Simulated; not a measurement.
Crystal: YbP.

```
Yb P
1.0
     0.00000    2.77575    2.77575
     2.77575    0.00000    2.77575
     2.77575    2.77575    0.00000
Yb P
1 1
Cartesian
  2.7757 2.7757 2.7757
  0.0000 0.0000 0.0000
```

Base run:

* Program: an electronic-structure code
* Functional: PBEsol
* Potentials or basis: all-electron LAPW, scalar-relativistic
* Cutoff: 241 eV
* Density cutoff: 964 eV
* Basis error allowed: 0.001 eV/atom
* k mesh: 8 × 8 × 8
* Occupations: fermi-dirac, width 0.05 eV
* Spin: collinear spin, ferromagnetic start
* Starting moments: [1.0, 0.0] μB

Its results: pressure -1.3 GPa; net moment 0.00 μB per cell.

Question: The run is repeated on the same cell with these changes: functional from PBEsol to LDA. What comes out?

Answer: Pressure -3.9 GPa; net moment 0.00 μB per cell.

LDA binds more tightly than PBEsol, so the same cell stands under less pressure.

Caveats: an open f shell can end in a state above the lowest.

Not every run made on this cell is shown here.

Wall times with 2 atoms in the input: PBEsol single point, 30 s; LDA band structure, 36 s. They ran on 2 threads of Arm Neoverse V1. The times give a sense of scale, and aren't a controlled comparison. The hosts were shared, so the times are rough. The program was a development build.
